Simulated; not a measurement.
**TePt as a strained film**

All numbers below come from DFT PBEsol, scalar-relativistic, plane waves, PAW. Run with 420 eV cutoff, 12×12×10 k-mesh, Gaussian smearing of 0.10 eV, no spin polarisation.

Reference structure (relaxed):

```yaml
crystal:
  lattice:
    - [4.22315, 0.00000, 0.00000]
    - [-2.11157, 3.65735, 0.00000]
    - [0.00000, 0.00000, 5.54165]
  atoms:
    - { symbol: Te, position: [0.33333, 0.66667, 0.25000] }
    - { symbol: Te, position: [0.66667, 0.33333, 0.75000] }
    - { symbol: Pt, position: [0.00000, 0.00000, 0.00000] }
    - { symbol: Pt, position: [0.00000, 0.00000, 0.50000] }
```

The a-b plane is strained alike in both directions, as on a substrate, while c and the atoms relax within the symmetry that the strain leaves. Stress is positive in compression; energies are free energies at the smearing used, per atom. In a metal the modulus and the response of c depend on the k mesh and the smearing, and in simple metals such as Al they can be off by tens of per cent.

Spin–orbit coupling is left out, which can shift energies with elements as heavy as these.

| strain (%) | c (Å) | σ in plane (GPa) | ΔE (meV/atom) |
| --- | --- | --- | --- |
| -3.0 | 5.7322 | 5.79 | 24.57 |
| -2.0 | 5.6591 | 4.02 | 11.38 |
| -1.0 | 5.5941 | 2.16 | 3.10 |
| +0.0 | 5.5416 | 0.09 | 0.00 |
| +1.0 | 5.4937 | -1.99 | 2.46 |
| +2.0 | 5.4539 | -4.08 | 10.59 |
| +3.0 | 5.4196 | -6.11 | 24.29 |

Problem. Get the biaxial modulus twice, from the stresses and from the energies of the innermost pair.

Solution. From stress: M = −Δσ/Δε = (2.16 − (-1.99)) / 0.020 = 207 GPa. Two in-plane directions each store σε/2, so the energy density is Mε²: M = (mean ΔE)/(V ε²) = 2.78 meV / (21.398 Å³ × 0.010²) × 0.16022 GPa Å³/meV = 208 GPa. The two agree.

Problem. How well does Mε², with M from the stresses, predict the outermost points?

Solution. 24.9 meV predicted against 24.6 computed at -3.0 %; 24.9 meV predicted against 24.3 computed at +3.0 %. The departures hold terms beyond second order and the noise of the energies.

Problem. How does c respond, and up to what thickness can a film with 1 % or 2 % misfit stay coherent on a thick substrate?

Solution. c answers with ε_c = −0.91 ε. In an isotropic solid that ratio is 2ν/(1 − ν), so ν = r/(2 + r) = 0.31. A film of thickness h stores Mε²h per area, 20.7 mJ/m² per nm at 1 %. The Matthews–Blakeslee balance for pure edge misfit dislocations, h = b/(8πf(1 + ν)) × (ln(h/b) + 1), with b taken as the in-plane vector a = 4.22 Å, solved by iteration, gives 4.2 nm at f = 1 % and 1.4 nm at 2 %. This is an isotropic estimate in which the moduli cancel; the real Burgers vector, glide system, anisotropy and slow kinetics can shift it by a factor of a few, mostly upward.

Cost: 7 runs of about 9.4 core-minutes in all, on Intel Xeon Platinum 8259CL (Skylake/Cascade Lake) (shared hosts).